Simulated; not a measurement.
# HfPbO3 (Pm-3m): notebook

The runs below take HfPbO3 through dielectric tensor, phonons, with PBEsol.

Program: an electronic-structure code. These are calculated values, not measurements. Logs are shortened: lines on timing, memory, paths and dates and some standing lists are left out, and cuts for length are marked.

## 1. Starting point

The structure is cubic, space group Pm-3m (No. 221). The conventional cell has a = 4.155 Å, b = 4.155 Å, c = 4.155 Å, α = 90.00°, β = 90.00°, γ = 90.00°. Around Pb (site symmetry m-3m) lie 12 O at 2.94 Å. Around Hf (site symmetry m-3m) lie 6 O at 2.08 Å. Around O (site symmetry 4/mmm) lie 2 Hf at 2.08 Å.

The cell comes from a database or a generator and needn't be the stable form of this composition.

## 2. Dielectric tensor, PBEsol

The input, input.yaml:

```yaml
crystal:
  lattice:
    - [4.155481, 0.0, 0.0]
    - [0.0, 4.155481, 0.0]
    - [0.0, 0.0, 4.155481]
  atoms:
    - { symbol: Pb, position: [0.0, 0.0, 0.0] }
    - { symbol: Hf, position: [0.5, 0.5, 0.5] }
    - { symbol: O, position: [0.5, 0.5, 0.0] }
    - { symbol: O, position: [0.5, 0.0, 0.5] }
    - { symbol: O, position: [0.0, 0.5, 0.5] }
kpoints:
  mp_grid: { grid: [7, 7, 7] }
scf:
  occupations: { method: fixed }
hamiltonian:
  xc: pbesol
  pseudopotentials: { kind: all_electron, datasets: crystal }
output: {}
dielectric: {}
```

Potentials or basis: all-electron PAW datasets made for the crystal.

On the command line:

```bash
$ dft run input.yaml --threads 4 --pin off --max-ram 12288MiB --backend cpu --events-out ev --progress --plain --runs-dir out
```

The log of the run:

```text
Warning: RAYON_NUM_THREADS=4 ignored (pool sized by the plan → 4); use --threads N
hamiltonian.pseudopotentials.datasets: crystal makes datasets for this crystal and solves the spheres of its atoms anew in each pass: cutoff 520.0 eV, the density's 2080.0 eV; for an error of 0.50 meV an atom under PBE, 2.5 meV for the cell; an energy difference from a run of another recipe may be off by several times the error for the cell, under r2SCAN by more, where some 0.1 meV an atom stays at smaller errors; in a run that uses the all-electron wave functions in the spheres, carries its plane waves along with the cell (elastic.basis: deformed) or is on a recipe of such a run or, without exact exchange, of a hybrid, they include no finite-basis correction of the energy (for plane waves above the cutoff): energies differ from those of runs with it by up to 1.1 meV an atom at a dataset_error of 0.2 meV (4 under r2SCAN), and by more at a larger error or with an open f shell (one dataset_recipe, of a run without it, keeps both alike, but for a hybrid, which always has it); O in spheres of 0.884 Å, 6 of its electrons in bands; Hf in spheres of 1.185 Å, 26 of its electrons in bands; Pb in spheres of 1.376 Å, 14 of its electrons in bands
Engine: dft, x86_64-unknown-linux-gnu
Pseudopotentials: kind: all_electron
Pseudopotential: Pb, paw, valence charge 14, recommended cutoff 520 eV (normal), crystal/all_electron/pbesol/scalar/gaussian/Pb, Koelling and Harmon's equation, gaussian nucleus
Pseudopotential: Hf, paw, valence charge 26, recommended cutoff 520 eV (normal), crystal/all_electron/pbesol/scalar/gaussian/Hf, Koelling and Harmon's equation, gaussian nucleus
Pseudopotential: O, paw, valence charge 6, recommended cutoff 520 eV (normal), crystal/all_electron/pbesol/scalar/gaussian/O, Koelling and Harmon's equation, gaussian nucleus
Functional definition: PBEsol
  exchange = pbesol_x
  correlation = pbesol_c
davidson cushion auto → on  (no smearing: the cushion is to keep the highest requested band from converging to the state above it; pin scf.eigensolver.cushion to override)
Crystal: 5 atoms, lattice volume = 71.757 Å³
Basis set: ecut = 520 eV, 1935 PW (Γ), exchange–correlation on 64×64×64 points (8 copies of the dense FFT grid, shifted against one another)
Bands: 35, of which v1, the nominal top of the filled ones, is band 29 counted from 1 (28 counted from 0)
Symmetry: 48 space group operations
k-points: 40 of 343 (irreducible under 8 space group operations, time reversal used)
Non-local potential: Pb, projectors of the file, l = 0: 1, l = 1: 1, l = 2: 2
Non-local potential: Hf, projectors of the file, l = 0: 2, l = 1: 2, l = 2: 1, l = 3: 2
Non-local potential: O, projectors of the file, l = 0: 1, l = 1: 2
PAW form: soft (Blöchl's): semilocal exchange-correlation on the pseudo side does not see the compensation charge
PAW one-centre angular grid: Pb, 590 points (default); XC on its mesh's 1809 points in the sphere
PAW one-centre angular grid: Hf, 590 points (default); XC on its mesh's 1775 points in the sphere
PAW one-centre angular grid: O, 110 points (default); XC on its mesh's 1903 points in the sphere
Initial density: superposition of atomic densities (neutral atoms: chi_scale 0, normalization atom)
Initial wavefunctions: pseudopotential atomic-orbital guess
Functional: x = pbesol(κ = 0.804, μ = 0.12345679012345678), c = pbesol(β = 0.046)
iter 1 solved again at ethr=3.82e-2 eV; its pass at ethr=1.00e-1 eV (dr2=2.22e1 eV) is discarded
SCF iter   1: F=—  HF=-984178.448450 eV  |F-HF|=—  |Δ(HF+E_count)|=         —  Δρ=1.69e-1  dr2=2.23e1  ethr=3.82e-2  ⟨swp⟩=2.0  Hψ=7129  notcnv=0
preconditioner: auto → Resta (q_TF=auto, 2.633 Å⁻¹)  ε∞=4.9  [insulator: Δε(μ)=4.735 eV  Ē_g=16.713 eV  n_scr=26 (ndim 8)  ℏωp=32.8 eV  f_vac=0.000  ε∞_Penn≈4.9]
iter 2 solved again at ethr=2.28e-3 eV; its pass at ethr=3.82e-2 eV (dr2=1.32e0 eV) is discarded
SCF iter   2: F=—  HF=-984172.951942 eV  |F-HF|=—  |Δ(HF+E_count)|=    5.50e0  Δρ=5.52e-2  dr2=1.31e0  ethr=2.28e-3  ⟨swp⟩=3.0  Hψ=6593  notcnv=0
SCF iter   3: F=—  HF=-984172.622121 eV  |F-HF|=—  |Δ(HF+E_count)|=   3.30e-1  Δρ=2.89e-2  dr2=5.72e-1  ethr=2.26e-3  ⟨swp⟩=2.0  Hψ=3080  notcnv=0
SCF iter   4: F=—  HF=-984172.444757 eV  |F-HF|=—  |Δ(HF+E_count)|=   1.77e-1  Δρ=7.88e-3  dr2=4.24e-2  ethr=9.87e-4  ⟨swp⟩=3.0  Hψ=3322  notcnv=0
SCF iter   5: F=—  HF=-984172.419715 eV  |F-HF|=—  |Δ(HF+E_count)|=   2.50e-2  Δρ=2.48e-3  dr2=4.83e-3  ethr=7.30e-5  ⟨swp⟩=3.0  Hψ=4294  notcnv=0
SCF iter   6: F=—  HF=-984172.419331 eV  |F-HF|=—  |Δ(HF+E_count)|=   3.84e-4  Δρ=6.81e-4  dr2=4.25e-4  ethr=8.33e-6  ⟨swp⟩=3.4  Hψ=3570  notcnv=0
SCF iter   7: F=—  HF=-984172.419382 eV  |F-HF|=—  |Δ(HF+E_count)|=   5.12e-5  Δρ=1.58e-4  dr2=1.94e-5  ethr=7.32e-7  ⟨swp⟩=4.0  Hψ=4067  notcnv=0
SCF iter   8: F=—  HF=-984172.419382 eV  |F-HF|=—  |Δ(HF+E_count)|=   3.74e-8  Δρ=6.40e-5  dr2=3.44e-6  ethr=3.34e-8  ⟨swp⟩=4.0  Hψ=3791  notcnv=0
SCF iter   9: F=—  HF=-984172.419382 eV  |F-HF|=—  |Δ(HF+E_count)|=   1.70e-7  Δρ=2.38e-5  dr2=6.23e-7  ethr=5.93e-9  ⟨swp⟩=3.9  Hψ=3525  notcnv=0
SCF iter  10: F=—  HF=-984172.419382 eV  |F-HF|=—  |Δ(HF+E_count)|=   2.39e-8  Δρ=1.13e-5  dr2=8.84e-8  ethr=1.07e-9  ⟨swp⟩=4.0  Hψ=4447  notcnv=0
SCF iter  11: F=—  HF=-984172.419382 eV  |F-HF|=—  |Δ(HF+E_count)|=   1.82e-8  Δρ=3.03e-6  dr2=5.64e-9  ethr=1.52e-10  ⟨swp⟩=3.5  Hψ=3443  notcnv=0
SCF iter  12: F=—  HF=-984172.419382 eV  |F-HF|=—  |Δ(HF+E_count)|=   1.16e-9  Δρ=1.18e-6  dr2=7.52e-10  ethr=9.72e-12  ⟨swp⟩=4.0  Hψ=4091  notcnv=0
SCF iter  13: F=—  HF=-984172.419382 eV  |F-HF|=—  |Δ(HF+E_count)|=  6.98e-10  Δρ=4.63e-7  dr2=1.45e-10  ethr=1.30e-12  ⟨swp⟩=4.2  Hψ=3943  notcnv=0
SCF iter  14: F=-984172.419382 eV  HF=-984172.419382 eV  |F-HF|=2.33e-10  |Δ(HF+E_count)|=  9.31e-10  Δρ=1.25e-7  dr2=1.42e-11  ethr=1.00e-12  ⟨swp⟩=3.4  Hψ=3234  notcnv=0
SCF 1 converged in 14 iterations: F = -984172.419382 eV  dr2 = 1.42e-11
the response reads at least the filled bands of the reference SCF and the lowest empty band at each k-point, and that SCF's band table does not vouch for those bands. The notice of the band table in this run's record says why
NSCF: frozen V_eff on 5 k-points
DFPT response loops at Γ: preconditioner auto → none (the input reference at scf.mixing.eps_inf says where Resta's filter doesn't serve); β = 0.50; Broyden in place of MSR1
WARN: field response: ε∞, Z* and everything formed from them stand on the 7×7×7 k-mesh, whose period is 14.11 times the interband length at k = (0.0000, 0.0000, 0.4286), direct gap 2.732 eV, 14 or more, which is no proof that they serve; points inside a basis were not begun: none includes the bands' part inside the spheres of datasets made for the crystal
SCF converged after 14 iterations
Free energy (F): -984172.419382 eV
Harris-Foulkes:  -984172.419382 eV  (|F-HF|=2.33e-10)
Internal energy: -984172.419382 eV  (E = F + TS)
E sigma→0 (E₀):  -984172.419382 eV
Past the cutoff: waves up to 1.5 times it would add -0.000131 eV an atom, which no energy here includes
By the cutoff:   a pressure is off by up to 0.013 GPa (6 times that energy over an atom's volume, and 0.004 GPa: a bound that held against runs at twice the plane waves)
Past the cutoffs: a stress includes 0.0017 GPa for waves and charges beyond them
In the spheres:  the bands' charges fall short by 3.8e-7 e at most (sound up to 1e-3)
Fermi energy:    13.090283 eV
--- Per-component energies (eV) ---
  E_band       = 35.736406
  E_kinetic    = 1050.607943
  E_local      = -7906.504662  (includes V_loc(G=0)·N_el)
  E_nonlocal   = -889.860263
  E_hartree    = 3768.934230
  E_xc         = -430.303671
  E_vxc        = -547.967468  (∫ρ·V_xc dr)
  E_paw        = -992639.311008  (= ΣΔE_a)
  E_vpaw       = -18793.805140  (= ΣTr[D̂ρ^β])
  E_ewald      = -6711.379639
  E_smearing   = -0.000000  (= −TS)
  E_closure    = 19585.397688  (closes the sum)
  Σ components = -984172.419382   (vs F -984172.419382, Δ=0.00e0)
  The terms above E_closure are by the made datasets' own strengths, without shells solved beside the bands.
--- Band table (eV; the first three rows and the last of 40) ---
  k-point 0: bands = ["-46.6224", "-15.4375", "-15.4375", "-15.4375", "-3.8146", "-3.1386", "-3.1386", "-2.4749", "-2.4749", "-2.4749", "-2.3138", "-2.3138", "3.4772", "3.4772", "3.4772", "3.5155", "3.5155", "3.5155", "3.5177", "6.9603", "10.4656", "10.4656", "10.4656", "12.2147", "12.2147", "12.2147", "12.7804", "12.7804", "12.7804", "17.3149", "17.3149", "17.3149", "19.5922", "19.5922", "19.5922"]
  k-point 1: bands = ["-46.6223", "-15.4641", "-15.4367", "-15.4367", "-3.7270", "-3.1092", "-3.0618", "-2.4787", "-2.4787", "-2.4745", "-2.3449", "-2.2965", "3.4782", "3.4782", "3.4886", "3.5153", "3.5172", "3.5172", "3.5177", "6.7833", "10.5038", "10.5038", "10.5564", "12.0649", "12.0649", "12.1668", "12.3258", "12.7346", "12.7346", "17.3254", "17.6961", "17.6961", "18.5443", "19.5219", "19.5219"]
  k-point 2: bands = ["-46.6220", "-15.5229", "-15.4350", "-15.4350", "-3.5649", "-3.0324", "-2.8620", "-2.4874", "-2.4874", "-2.4737", "-2.4258", "-2.2314", "3.4803", "3.4803", "3.5149", "3.5177", "3.5203", "3.5214", "3.5214", "6.4532", "10.0065", "10.5875", "10.5875", "11.7262", "11.7262", "12.0630", "12.3063", "12.7207", "12.7207", "16.9479", "17.3492", "18.2782", "18.2782", "19.6407", "19.6407"]
  k-point 39: bands = ["-46.6205", "-15.5596", "-15.5594", "-15.5594", "-2.8431", "-2.8204", "-2.8204", "-2.4491", "-2.4491", "-1.9361", "-1.9125", "-1.9125", "3.5117", "3.5319", "3.5319", "3.5321", "3.5962", "3.5996", "3.5996", "6.8703", "8.7391", "8.7391", "8.8673", "9.2574", "9.4532", "9.4532", "13.0641", "13.0641", "13.0903", "18.3064", "18.7509", "18.7509", "20.8491", "20.8939", "20.8939"]
--- Dielectric response (ions clamped): 1 representative field direction + reference, on 40 of 343 k-points (Σ response iterations 10) ---
  k mesh reduced under 8 symmetry operations, with k and −k counted as one. Each operation leaves every solved perturbation unchanged. A smaller set is not considered because the run solves the response to a homogeneous field
  ε∞ (high-frequency dielectric tensor):
        6.781529    -0.000000    -0.000000
       -0.000000     6.781529     0.000000
       -0.000000     0.000000     6.781529
  Born effective charges Z* (e; rows j = field, columns β = displacement):
    site 0:
         3.92199   -0.00000   -0.00000
         0.00000    3.92199    0.00000
         0.00000    0.00000    3.92199
    site 1:
         5.70066   -0.00000    0.00000
        -0.00000    5.70066    0.00000
        -0.00000    0.00000    5.70066
    site 2:
        -2.47785    0.00000   -0.00000
         0.00000   -2.47785    0.00000
         0.00000    0.00000   -4.66695
    site 3:
        -2.47785    0.00000    0.00000
        -0.00000   -4.66695    0.00000
         0.00000    0.00000   -2.47785
    site 4:
        -4.66695    0.00000   -0.00000
         0.00000   -2.47785    0.00000
         0.00000    0.00000   -2.47785
  Z* charge neutrality: 8.513e-6 e pre-enforcement
  k-mesh period / interband length: 29.1 Å / 2.06 Å = 14.11 at k = (0.0000, 0.0000, 0.4286), direct gap 2.732 eV — 14 or more, which is no proof of convergence
```

It took 38 s on 4 threads of Intel Xeon 6975P-C (Granite Rapids), shared host; peak memory 1.9 GiB.

Results:

| Property | Result |
| --- | --- |
| Free energy | -984172.4194 eV |
| Band gap on the k mesh | 2.62 eV, indirect (least direct gap 2.73 eV) |
| Electronic dielectric tensor (diagonal) | 6.78 |
| Born charges (mean of the diagonal) | Pb +3.92; Hf +5.70; O -3.21 e |

Electronic dielectric tensor:
```
6.78 0.00 0.00
0.00 6.78 0.00
0.00 0.00 6.78
```

Born effective charge tensors (e):
atom 1, Pb
```
3.92 0.00 0.00
0.00 3.92 0.00
0.00 0.00 3.92
```
atom 2, Hf
```
5.70 0.00 0.00
0.00 5.70 0.00
0.00 0.00 5.70
```
atom 3, O
```
-2.48  0.00  0.00
 0.00 -2.48  0.00
 0.00  0.00 -4.67
```
atom 4, O
```
-2.48  0.00  0.00
 0.00 -4.67  0.00
 0.00  0.00 -2.48
```
atom 5, O
```
-4.67  0.00  0.00
 0.00 -2.48  0.00
 0.00  0.00 -2.48
```

Caveat: spin-orbit coupling is left out, which as a rule narrows the gap of such compounds by several tenths of an eV; an odd mesh through Γ misses points on the zone boundary, where band edges often lie.

## 3. Phonons, PBEsol

input.yaml: that of step 2 with these lines changed.

```diff
@@ -14,7 +14,9 @@
 scf:
-  occupations: { method: fixed }
+  occupations: { method: fermi_dirac, width: 0.05 }
 hamiltonian:
   xc: pbesol
-  pseudopotentials: { kind: all_electron, datasets: crystal }
+  pseudopotentials: { kind: all_electron, lapw: { basis_error: 0.002 } }
 output: {}
-dielectric: {}
+phonons:
+  method: fd
+  supercell: [1, 1, 1]
```

Potentials or basis: all-electron LAPW, scalar-relativistic.

On the command line:

```bash
$ dft run input.yaml --threads 4 --pin off --max-ram 12288MiB --backend cpu --events-out ev --progress --plain --runs-dir out
```

The log of the run:

```text
Warning: RAYON_NUM_THREADS=4 ignored (pool sized by the plan → 4); use --threads N
LAPW: plane waves up to 10.567 Å⁻¹, error target 2.0e-3 eV per atom; small_component_spin mean_spin; O in spheres of 0.853 Å, 8 of its electrons in bands, Dirac shells []; Hf in spheres of 1.162 Å, 44 of its electrons in bands, Dirac shells []; Pb in spheres of 1.162 Å, 46 of its electrons in bands, Dirac shells [] (how accurate: hamiltonian.pseudopotentials.lapw.basis_error, Limitations)
[... 2 set-up lines as earlier in the session ...]
Pseudopotential: Pb, LAPW, valence charge 46, lapw/all_electron/scalar/gaussian/Pb, Koelling and Harmon's equation, gaussian nucleus
Pseudopotential: Hf, LAPW, valence charge 44, lapw/all_electron/scalar/gaussian/Hf, Koelling and Harmon's equation, gaussian nucleus
Pseudopotential: O, LAPW, valence charge 8, lapw/all_electron/scalar/gaussian/O, Koelling and Harmon's equation, gaussian nucleus
[... 1 set-up line as earlier in the session ...]
[... 96 lines left out ...]
  k-point 19: bands = ["-490.7497", "-488.8571", "-488.8571", "-488.8571", "-382.6488", "-382.6488", "-382.6478", "-382.6478", "-382.6478", "-357.6446", "-357.6446", "-357.6446", "-185.7496", "-185.7496", "-185.7496", "-185.7269", "-185.7269", "-125.2350", "-114.2941", "-114.2941", "-114.2941", "-114.2936", "-114.2936", "-114.2936", "-114.2929", "-67.0250", "-67.0250", "-67.0250", "-46.6205", "-15.5596", "-15.5595", "-15.5595", "-2.8433", "-2.8206", "-2.8206", "-2.4493", "-2.4493", "-1.9363", "-1.9126", "-1.9126", "3.5116", "3.5321", "3.5321", "3.5324", "3.5967", "3.6001", "3.6001", "6.8703", "8.7391", "8.7391", "8.8672", "9.2574", "9.4531", "9.4531", "13.0641", "13.0641", "13.0903", "18.3065", "18.7510", "18.7510", "20.8490", "20.8938", "20.8938", "23.9081", "23.9081", "24.2722", "26.5309", "26.5309", "26.9161"]
--- Phonons: 3 displaced members + reference (amplitude 0.01 Å, Σ member SCF iterations 22) ---
  symmetry images taken by strict's conditions (phonons.symmetry_images: auto; settled by no image being taken that strict refuses)
  ASR residual: 7.029e-3 → 0.000e0 eV/Å²; symmetrization residual: 5.320e-3 eV/Å²
  largest component of a force at the reference: 5.6e-29 eV/Å
  ASR residual per site (eV/Å²): 5.37e-4 7.03e-3 5.19e-3 5.19e-3 5.19e-3
  Γ frequencies (cm⁻¹): -118.69 -118.69 -118.69 0.00 0.00 0.00 120.59 120.59 120.59 144.01 144.01 144.01 532.81 532.81 532.81
  density of states and harmonic sums: on the 15×15×15 q-mesh, interpolated from the force constants of a 1×1×1 supercell (no non-analytic term)
  largest difference from the sums on the solved wave vectors: F 5.39e-1 eV, S 7.96e-4 and C_V 2.58e-4 eV/K
  zero-point energy: 0.162677 eV/cell   skipped modes (ω ≤ 0): 368, of them read as no rigid motion or as one in doubt: 365 (3.014e0 modes/cell left out, lowest -118.69 cm⁻¹)   left out of the sums: 2.01e-1 of the cell's modes: C_V's classical limit lies that fraction below 3 k_B per atom; for a crystal, a wire or a layer, F and S can be off by more, and a phonons.interpolated_qmesh denser along its periods is the remedy for the sampling
```

It took 94 s on 4 threads of Intel Xeon 6975P-C (Granite Rapids), shared host; peak memory 1.4 GiB.

Results:

```
Free energy                                             : -984172.4175 eV
Band gap on the k mesh                                  : 2.62 eV, indirect (least direct gap 2.73 eV)
Highest phonon frequency at Γ, LO-TO splitting left out : 533 cm⁻¹
Most unstable mode                                      : 119i cm⁻¹
```

Phonon frequencies in cm⁻¹ (negative: imaginary):
| q point | frequencies |
| --- | --- |
| (0.000, 0.000, 0.000) | -119 -119 -119 0 0 0 121 121 121 144 144 144 533 533 533 |

Caveat: some modes are imaginary; spin-orbit coupling is left out, which as a rule narrows the gap of such compounds by several tenths of an eV; an odd mesh through Γ misses points on the zone boundary, where band edges often lie.
